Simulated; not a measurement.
How much do the gradients of Ba4CaTi5O15 depend on the method?

Cell: a Materials Project structure (computed, not necessarily an observed phase), atoms as given.

Space group P4/mmm (No. 123); a = 4.0090, c = 20.0382 Å.

```
site  Wyckoff  site symmetry       x       y       z
 Ba1       2g            4mm  0.0000  0.0000  0.1983
 Ba2       2g            4mm  0.0000  0.0000  0.4000
  Ca       1a          4/mmm  0.0000  0.0000  0.0000
 Ti6       2h            4mm  0.5000  0.5000  0.0958
 Ti7       2h            4mm  0.5000  0.5000  0.2993
 Ti8       1d          4/mmm  0.5000  0.5000  0.5000
 O11       1c          4/mmm  0.5000  0.5000  0.0000
 O12       2h            4mm  0.5000  0.5000  0.1983
 O13       2h            4mm  0.5000  0.5000  0.3998
 O16       4i           2mm.  0.5000  0.0000  0.0933
 O17       4i           2mm.  0.5000  0.0000  0.2997
 O18       2e           mmm.  0.5000  0.0000  0.5000
```

One atom of each set is listed.

First run. The numbers come from a DFT calculation (PBE, plane waves and PAW, scalar-relativistic, 420 eV cutoff, Γ-centred 5×5×1 k-points, Fermi–Dirac smearing 0.02 eV).

```tsv
site	V_zz (10²¹ V/m²)	η
Ba1	0.68	0.00
Ba2	0.091	0.00
Ca	-0.24	0.00
Ti6	-0.81	0.00
Ti7	0.51	0.00
Ti8	0.10	0.00
O11	1.57	0.00
O12	2.52	0.00
O13	2.75	0.00
O16	2.02	0.16
O17	2.51	0.09
O18	2.59	0.00
```

Second run. The same atoms and settings, except that the gradients are read without the response of the frozen cores to their surroundings (frozen_core: stored), which the first run includes.

**Question.** Given the first result, estimate the second.

**Answer.** 

| site | V_zz | η | change of V_zz |
| --- | --- | --- | --- |
| Ba1 | 0.69 | 0.00 | +0.01 |
| Ba2 | 0.089 | 0.00 | 0.00 |
| Ca | -0.25 | 0.00 | -0.01 |
| Ti6 | -0.83 | 0.00 | -0.02 |
| Ti7 | 0.52 | 0.00 | +0.01 |
| Ti8 | 0.11 | 0.00 | +0.01 |
| O11 | 1.65 | 0.00 | +0.08 |
| O12 | 2.60 | 0.00 | +0.08 |
| O13 | 2.84 | 0.00 | +0.09 |
| O16 | 2.10 | 0.16 | +0.08 |
| O17 | 2.60 | 0.08 | +0.09 |
| O18 | 2.68 | 0.00 | +0.09 |

The largest change of V_zz is on O13, from 2.75 to 2.84. In per cent, |V_zz| changes by +1 on Ba, +2 to +3 on Ti, +3 to +5 on O (all sites that start above 0.5).

The largest force is 0.3 eV/Å, so the atoms aren't at the calculated equilibrium and relaxing them would move these values. Without spin–orbit coupling (the program notes it for Ba) the gradients can shift by some per cent, and by up to a factor of two, as the program warns.

Run times: of two timed runs behind this (inputs of 25 atoms), the shorter took 19 s of wall time and the longer 22 s, on one thread of Intel Xeon Platinum 8375C (Ice Lake). Launch command: `dft run input.yaml --threads 1 --pin off --max-ram 2560MiB --backend cpu --events-out ev --progress --plain --runs-dir out`. The hosts were shared, and the program was a development build.
